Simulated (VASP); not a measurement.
Write the native input for VASP 6.6.1 that does the following.

```yaml
Task: relaxation of cell and atoms
Functional: r2SCAN
Potentials_or_basis: VASP PAW PBE potentials, release 64 (B, W_sv)
Cutoff: 600 eV
k_mesh: 10 × 10 × 10
Occupations: methfessel-paxton, width 0.1 eV
Spin: no spin polarisation
Further_INCAR_settings: ALGO = Normal; EDIFF = 1e-07; IBRION = 2; EDIFFG = -0.005; NSW = 90; ISIF = 3
```

The structure of BW2 lies in POSCAR:

```
BW2                                     
1.0
   -2.7826607623      2.7826607623      2.3830087614
    2.7826607623     -2.7826607623      2.3830087614
    2.7826607623      2.7826607623     -2.3830087614
  B               W             
     2     4
Direct
     0.2500000000000000    0.2500000000000000    0.0000000000000000
     0.7500000000000000    0.7500000000000000    0.0000000000000000
     0.6700179169974430    0.1700179169974358    0.8400358339948787
     0.1700179169974358    0.3299820830025571    0.5000000000000000
     0.3299820830025571    0.8299820830025570    0.1599641660051213
     0.8299820830025570    0.6700179169974430    0.5000000000000000
```

One way to write it, as run:

INCAR

```
ALGO = Normal
EDIFF = 1E-7
EDIFFG = -0.005
ENCUT = 600
IBRION = 2
ISIF = 3
ISMEAR = 1
KPAR = 2
LASPH = True
LCHARG = False
LMIXTAU = True
LREAL = False
LWAVE = False
METAGGA = R2SCAN
NELM = 80
NSW = 90
PREC = Accurate
SIGMA = 0.1
```

KPOINTS

```
k-points
0
Gamma
  10 10 10
```

Potentials or basis: VASP PAW PBE potentials, release 64 (B, W_sv).

Run with:

```bash
$ cat potpaw_PBE.64/B/POTCAR potpaw_PBE.64/W_sv/POTCAR > POTCAR
$ mpirun -np 2 vasp_std > vasp.out
```

It gave:

The relaxed volume is 12.30 Å³/atom. The relaxed cell is a = 4.600 Å, b = 4.600 Å, c = 4.600 Å, α = 105.57°, β = 105.57°, γ = 117.59°. The space group after relaxing (to 0.05 Å) is I4/mcm (No. 140). The energy gained by relaxing is 0.0 meV/atom and the ionic steps are 3. The pressure after relaxing is 0.0 GPa and the band gap on the k mesh is none (metal or under the smearing width).

Caveat: the PAW data sets were made with another functional, which shifts forces and pressure a little.

It took 14 min on 2 MPI ranks on Intel(R) Xeon(R) 6975P-C (Granite Rapids) (shared host), peak memory 0.44 GiB a rank.
